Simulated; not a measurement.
The system is SiO2.

```
CELL_PARAMETERS angstrom
4.91497 0.00000 0.00000
-2.45748 4.25649 0.00000
0.00000 0.00000 5.43130
ATOMIC_POSITIONS crystal
Si 0.46891 0.00000 0.33333
Si 0.00000 0.46891 0.66667
Si 0.53109 0.53109 0.00000
O 0.85583 0.58661 0.88178
O 0.73078 0.14417 0.54844
O 0.41339 0.26922 0.21511
O 0.14417 0.73078 0.45156
O 0.58661 0.85583 0.11822
O 0.26922 0.41339 0.78489
```

The cell comes from a database or a generator and needn't be the stable form of this composition.

Base run:

| Quantity | Value |
| --- | --- |
| Program | unnamed code |
| Functional | r2SCAN |
| Potentials or basis | built-in PAW |
| Cutoff | 500 eV |
| Density cutoff | 2000 eV |
| k mesh | 6 × 6 × 5 |
| Occupations | fermi-dirac, width 0.05 eV |
| Spin | no spin polarisation |

Its results: band gap on the k mesh 6.60 eV, indirect (least direct gap 6.90 eV); pressure 0.0 GPa; largest force 0.018 eV/Å.

Question: After a change of settings the same cell gave: band gap on the k mesh 5.71 eV, indirect (least direct gap 6.02 eV); pressure -2.0 GPa; largest force 0.060 eV/Å. Which change was it?
A. functional from r2SCAN to PBE; cutoff from 500 eV to 420 eV; density cutoff from 2000 eV to 1680 eV; k mesh from 6 × 6 × 5 to 2 × 2 × 2
B. functional from r2SCAN to RPBE; cutoff from 500 eV to 420 eV; density cutoff from 2000 eV to 1680 eV
C. functional from r2SCAN to LDA; cutoff from 500 eV to 420 eV; density cutoff from 2000 eV to 1680 eV
D. functional from r2SCAN to PBE; cutoff from 500 eV to 420 eV; density cutoff from 2000 eV to 1680 eV; occupations from fermi-dirac, width 0.05 eV to gaussian, width 0.014 eV

Answer: C.

r2SCAN gives the wider gap, since meta-GGAs in the generalised Kohn-Sham scheme recover part of the derivative discontinuity.

Caveats: the PAW data sets come from PBE, with cores solved anew for the run's functional, which leaves a small shift of forces and pressure.

Not every run made on this cell is shown here.

Time and hardware: 11 timed runs behind this (inputs of 9 atoms) took 0.46 to 32 s of wall time each (median 12 s), on 2 to 4 threads of various AMD EPYC and Arm Neoverse processors, plus one NVIDIA H100 GPU for 2 of the runs. For example: PBE single point (3 runs), 0.46 to 2.1 s each on 4 threads; RPBE band structure, 9.3 s on 4 threads; LDA band structure, 18 s on 4 threads; r2SCAN band structure (2 runs), 11 to 26 s each on 2 to 4 threads; PBE band structure, 32 s on 4 threads. The times give a sense of scale, and aren't a controlled comparison. The hosts were shared, so the times are rough. The program was a development build.
